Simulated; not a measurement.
## GdZn: convergence with ecutfock ratio

Input of the first run (ecutfock ratio 1); the others differ in this setting and in those tied to it:

The input input.yaml:

```yaml
crystal:
  lattice:
    - [3.618, 0.0, 0.0]
    - [0.0, 3.618, 0.0]
    - [0.0, 0.0, 3.618]
  atoms:
    - { symbol: Gd, position: [0.0, 0.0, 0.0], spin: 7.0 }
    - { symbol: Zn, position: [0.5, 0.5, 0.5] }
hamiltonian:
  xc: hse06
  pseudopotentials: { kind: paw }
magnetization:
  spin_polarized: true
kpoints:
  mp_grid: { grid: [4, 4, 4] }
scf:
  occupations: { method: gaussian, width: 0.1 }
  exx: { ecutfock_ratio: 1 }
output:
  forces: true
  stress: true
  eigenvalues: true
```

Potentials or basis: built-in PAW.

The run is started by

```sh
$ dft run input.yaml --threads 2 --pin off --max-ram 5632MiB --backend cpu --events-out ev --progress --plain --runs-dir out
```

Hardware: 2 threads of Arm Neoverse V1, with other jobs on the host.

**Question.** The values tried are 1, 2, 3, 4, loosest first. From which on does the energy stay within 1 meV/atom of the tightest run that finished?

**Answer.** From 2 on.

```tsv
ecutfock ratio	energy less the tightest run, at zero smearing (meV/atom)	SCF cycles	CPU time (s)	peak memory (GiB)
1	16.29	37	48	0.67
2	0.10	37	54	0.81
3	0.00	37	58	0.86
4	0.00	37	57	0.86
```

The tightest run that finished is the yardstick and may itself not be fully converged.

Caveat, for the tightest run too: the k mesh is coarse (spacing up to 0.43 Å⁻¹), so the values aren't converged, least of all with exact exchange; the magnetic or orbital state may not be the lowest; spin-orbit coupling is left out, which moves the levels of the heavy elements. The state reached can hang on the start; a lower one may exist.
